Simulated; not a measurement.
# InGa3N4: properties at the relaxed cell

An exercise on one series of results from a longer session: the logs are not shown, and one member is left open.

Program: an electronic-structure code. Level of theory: DFT r2SCAN, scalar-relativistic, plane waves, PAW. These are calculated values, not measurements.

1 further run of the same task is left out (set aside as unsound or not needed). Runs told in other sessions of the task aren't counted.

## The structure to begin with

The structure is trigonal, space group P3m1 (No. 156). The conventional cell has a = 3.267 Å, b = 3.267 Å, c = 10.719 Å, α = 90.00°, β = 90.00°, γ = 120.00°. Around In (site symmetry 3m) lie 4 N at 2.08 to 2.18 Å. Ga (site symmetry 3m) has 4 N at 1.92 to 1.98 Å in its first shell of neighbours. Around Ga (site symmetry 3m) lie 4 N at 1.95 to 1.98 Å. Around N (site symmetry 3m) lie 1 Ga at 1.92 Å and 3 In at 2.08 Å. N (site symmetry 3m) is surrounded by 4 Ga at 1.95 to 1.98 Å. N (site symmetry 3m) is surrounded by 3 Ga at 1.98 Å and 1 In at 2.18 Å.

Coordinates:

```
CELL_PARAMETERS angstrom
3.26690 0.00000 0.00000
-1.63345 2.82922 0.00000
0.00000 0.00000 10.71875
ATOMIC_POSITIONS crystal
In 0.00000 0.00000 0.99818
Ga 0.66667 0.33333 0.25949
Ga 0.66667 0.33333 0.73771
Ga 0.00000 0.00000 0.49846
N 0.66667 0.33333 0.08010
N 0.66667 0.33333 0.55597
N 0.00000 0.00000 0.31678
N 0.00000 0.00000 0.79511
```

It goes back to an entry of the Materials Project, which need not be the stable form.

This cell was relaxed beforehand with the same method: volume 12.38 Å³/atom, gap on the mesh 1.07 eV.

The first run:

input.yaml reads:

```yaml
crystal:
  lattice:
    - [3.2338951865, 0.0, 0.0]
    - [-1.6169475933, 2.8006353847, 0.0]
    - [0.0, 0.0, 10.6104751573]
  atoms:
    - { symbol: In, position: [0.0, 0.0, 0.9981797115] }
    - { symbol: Ga, position: [0.6666666667, 0.3333333333, 0.259485315] }
    - { symbol: Ga, position: [0.6666666667, 0.3333333333, 0.7377092299] }
    - { symbol: Ga, position: [0.0, 0.0, 0.4984600077] }
    - { symbol: "N", position: [0.6666666667, 0.3333333333, 0.0800988601] }
    - { symbol: "N", position: [0.6666666667, 0.3333333333, 0.555974854] }
    - { symbol: "N", position: [0.0, 0.0, 0.3167826188] }
    - { symbol: "N", position: [0.0, 0.0, 0.795110403] }
basis:
  ecutwfc: 500
kpoints:
  mp_grid: { grid: [12, 12, 4] }
hamiltonian:
  xc: r2scan
scf:
  occupations: { method: gaussian, width: 0.02 }
output:
  forces: true
  stress: true
  eigenvalues: true
relax:
  adjacent_minimum: "off"
  f_tol: 0.01
  max_steps: 30
  cell: { stress_tol: 0.1, fix: [volume] }
```

The run is started by

```
dft run input.yaml --threads 2 --pin off --max-ram 5120MiB --backend cpu --events-out ev --progress --plain --runs-dir out
```

Steps of the session up to this table: Point at V/V0 = 0.97; Point at V/V0 = 1.03; Point at V/V0 = 0.94; Volume × 1.06; The cell scaled to 0.91 of its volume; Point at V/V0 = 1.10; Point at V/V0 = 0.88.

One of the session's tables, all rows but one given; the rest of the session is left out.

It belongs to the step «Equation of state». 

| volume (Å³/atom) | energy above the lowest point (meV/atom) | pressure (GPa) | gap on the mesh (eV) |
| --- | --- | --- | --- |
| 10.898 | 122.7 | 29.62 | 1.48 |
| 11.269 | ? | ? | ? |
| 11.641 | 27.3 | 12.44 | 1.28 |
| 12.012 | 6.4 | 5.72 | 1.18 |
| 12.384 | 0.0 | -0.01 | 1.07 |
| 12.755 | 5.8 | -4.89 | 0.96 |
| 13.127 | 22.1 | -9.03 | 0.85 |
| 13.622 | 57.4 | -13.60 | 0.71 |

Estimate the missing values for volume (Å³/atom) = 11.269.

Worked estimate for «energy above the lowest point (meV/atom)». A straight line through the neighbours (10.898, 122.7) and (11.641, 27.3) gives 122.7 + (27.3 − 122.7) × (11.269 − 10.898) / (11.641 − 10.898) = 75.1; a parabola fitted to 3 rows on both sides gives 66.1.

The run gave: energy above the lowest point (meV/atom): 65.0; pressure (GPa): 20.34; gap on the mesh (eV): 1.38. In «energy above the lowest point (meV/atom)» the line misses by +10.1 and the parabola by +1.1.

Wall-clock times with 8 atoms in the input, where recorded: r2SCAN fixed-volume relaxation (7 runs), 44 to 98 s each on 2 threads of Intel Xeon 6975P-C (Granite Rapids); r2SCAN cell relaxation, 2.7 min on 2 threads of AMD EPYC 7R43 (Zen 3). Each time covers all that its run computed. The hosts were shared with other jobs. The program was a development build.
